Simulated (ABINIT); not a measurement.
Runs of ABINIT 10.8.3 (patched build) on HgS. The structure is cubic, space group F-43m (No. 216). The conventional cell has a = 5.852 Å, b = 5.852 Å, c = 5.852 Å, α = 90.00°, β = 90.00°, γ = 90.00°. Hg (site symmetry -43m) has 4 S at 2.53 Å as nearest neighbours. S (site symmetry -43m) has 4 Hg at 2.53 Å as nearest neighbours. Measurements of this composition are mostly on another form, of space group No. 152.

```tsv
level	potentials or basis	cell	cutoff (eV)	gap on the mesh (eV)	pressure (GPa)
PBE	PseudoDojo NC SR PBE v0.4.1 standard	cell relaxed	898	none	0.0
LDA	PseudoDojo NC SR LDA v0.4.1 standard	cell relaxed	816	none	(a)
LDA	PseudoDojo NC SR LDA v0.4.1 standard	as given	707	none	-
LDA	PseudoDojo NC SR LDA v0.4.1 standard	cell relaxed	707	none	-
```

Alike in all rows: task single point; no spin polarisation; k mesh 6 × 6 × 6; smearing fermi-dirac 0.05 eV.

**Question.** Fill in the values left out.

**Answer.** (a) -0.1.

A k mesh can miss the band edges, and the runs leave out spin-orbit coupling on Hg.

A gap of «none» marks a metal or a gap under the smearing width.

Wall-clock times with 2 atoms in the input: PBE single point, 11 s on 4 MPI ranks; LDA single point (3 runs), 19 to 21 s each on one thread. They ran on Arm Neoverse V1 or Intel Xeon Platinum 8559C (Emerald Rapids). This isn't a like-for-like benchmark. The hosts were shared with other jobs, which can slow a run.
